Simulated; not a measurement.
Runs of the program on CsAuBr3. It takes space group I4/mmm (No. 139, tetragonal). Conventional cell: a = 7.759 Å, b = 7.759 Å, c = 11.308 Å, α = 90.00°, β = 90.00°, γ = 90.00°. Around Au (site symmetry 4/mmm) lie 2 Br at 2.40 Å. Around Au (site symmetry 4/mmm) lie 4 Br at 2.44 Å. Around Cs (site symmetry -4m2) lie 12 Br at 3.90 to 3.95 Å. Br (site symmetry 4mm) has 1 Au at 2.40 Å as nearest neighbours. Around Br (site symmetry m2m) lie 1 Au at 2.44 Å.

```tsv
task	level	cell	k mesh	cutoff (eV)	smearing	level	run kind	points for each segment of the path	gap on the mesh (eV)	pressure (GPa)	relaxed volume (Å³/atom)	largest force (eV/Å)
band structure	r2SCAN	as given	6 × 6 × 6	500	fixed	r2scan	scf	-	0.99	1.6	-	0.56
band structure	LDA	as given	6 × 6 × 6	420	fixed	lda	scf	-	0.91	-1.1	-	0.40
relaxation of cell and atoms	LDA	relaxed	5 × 5 × 5	420	fermi-dirac 0.05 eV	-	-	-	0.20	0.0	30.64	0.01
band structure	PBEsol	as given	5 × 5 × 5	420	fermi-dirac 0.05 eV	-	-	10	0.95	(a)	-	0.50
relaxation of cell and atoms	PBEsol	relaxed	5 × 5 × 5	420	fermi-dirac 0.05 eV	-	-	-	0.48	0.0	32.92	-
band structure	HSE06	as given	4 × 4 × 4	420	fixed	hse06	scf	-	(b)	-	-	(d)
band structure	r2SCAN	as given	5 × 5 × 5	500	fermi-dirac 0.05 eV	-	-	10	1.02	1.6	-	0.56
relaxation of cell and atoms	BLYP+D3(BJ)	relaxed	5 × 5 × 5	420	fermi-dirac 0.05 eV	-	-	-	0.36	0.0	34.32	-
band structure	LDA	as given	5 × 5 × 5	420	fermi-dirac 0.05 eV	-	-	10	0.95	-1.1	-	0.39
band structure	PBE0	as given	4 × 4 × 4	420	fixed	pbe0	scf	-	2.00	-	-	0.25
relaxation of cell and atoms	r2SCAN	relaxed	5 × 5 × 5	500	fermi-dirac 0.05 eV	-	-	-	(c)	0.0	34.90	-
```

Alike in all rows: potentials or basis built-in PAW; no spin polarisation.

**Question.** Estimate the missing entries.

**Answer.** (a) 0.5; (b) 1.41; (c) 0.76; (d) 0.26.

Caveats: spin-orbit coupling is left out, which moves the levels of the heavy elements; the PAW data sets come from PBE, with cores solved anew for the run's functional, which leaves a small shift of forces and pressure; the k mesh misses the band edges, so the gap on the mesh is wider than the one along the path (some runs); odd divisions of the mesh miss points on the zone boundary, where band edges often lie, so the gap on the mesh can be too wide (some runs); the plane-wave basis is chosen anew once the cell has moved, so the energies of steps on either side of that aren't comparable (some runs); the potentials were made for another functional, which shifts forces and pressure (some runs).

A k mesh can miss the band edges, and the runs leave out spin-orbit coupling on Au, Br, Cs.

Not every run made on this cell is shown here.

Timing: 11 timed runs behind this (inputs of 10 atoms) needed 19 s to 2.6 min of wall time each (median 61 s), on 2 to 4 threads of various AMD EPYC, Arm Neoverse and Intel Xeon processors, plus one NVIDIA H100 GPU for 2 of the runs. Among them: PBEsol cell relaxation, 29 s on 4 threads; PBEsol band structure, 47 s on 4 threads; r2SCAN band structure (2 runs), 34 to 63 s each on 2 to 4 threads; BLYP+D3(BJ) cell relaxation, 73 s on 4 threads; LDA cell relaxation, 88 s on 4 threads; PBE0 band structure, 2.6 min on one NVIDIA H100 GPU, with 2 threads. This isn't a like-for-like benchmark. The hosts were shared, so the times are rough. The program was a development build.
